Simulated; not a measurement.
A plane-wave DFT run (scalar-relativistic PAW potentials unless the input names others): input and command.

```yaml
crystal:
  lattice:
    - [3.2024995622, 0.0, 0.0]
    - [-1.6012497811, 4.2232001613, 0.0]
    - [0.0, 0.0, 28.0092506114]
  atoms:
    - { symbol: Si, position: [0.4301706655, 0.860341331, 0.3034711681] }
    - { symbol: W, position: [0.1437589313, 0.2875178626, 0.3388611524] }
    - { symbol: Si, position: [0.8573471971, 0.7146943943, 0.3742511366] }
    - { symbol: Si, position: [0.5739295968, 0.1478591936, 0.4092711557] }
    - { symbol: W, position: [0.2846208798, 0.5691266404, 0.4450468293] }
    - { symbol: Si, position: [-0.0032505834, -0.0064180131, 0.4788018224] }
    - { symbol: Si, position: [0.7099124875, 0.419409527, 0.518001341] }
    - { symbol: W, position: [0.4206394975, 0.8409265015, 0.5505164436] }
    - { symbol: Si, position: [0.1278993482, 0.2561684298, 0.5865058312] }
    - { symbol: C, position: [0.3213035629, 0.6395480168, 0.6159195866] }
    - { symbol: H, position: [0.3596036068, 0.7104027889, 0.6535335985] }
basis:
  ecutwfc: 420
kpoints:
  mp_grid: { grid: [10, 7, 1] }
hamiltonian:
  xc: pbesol
scf:
  max_iter: 50
output:
  forces: true
  eigenvalues: true
efield:
  axis: 3
  dipole_correction: true
  ramp_width: 0.04
```

```bash
dft run input.yaml --threads 2 --pin off --max-ram 5120MiB --backend cpu --events-out ev --progress --plain --runs-dir out
```

**Question.** Will this input run?

**Answer.** The program refuses it, because of no occupation method (scf.occupations: {"method": "gaussian", "width": 0.1} → not typed). With the sound run's settings it is accepted.

Abridged log:
```
Error: YAML parse error: `scf.occupations.method` is required: fixed only where the cell keeps a band gap throughout the run, explicit beside scf.occupations.values (under evaluate: without them), else a smearing such as fermi_dirac (scf.occupations.width is optional; its entry in the input reference gives the default)
```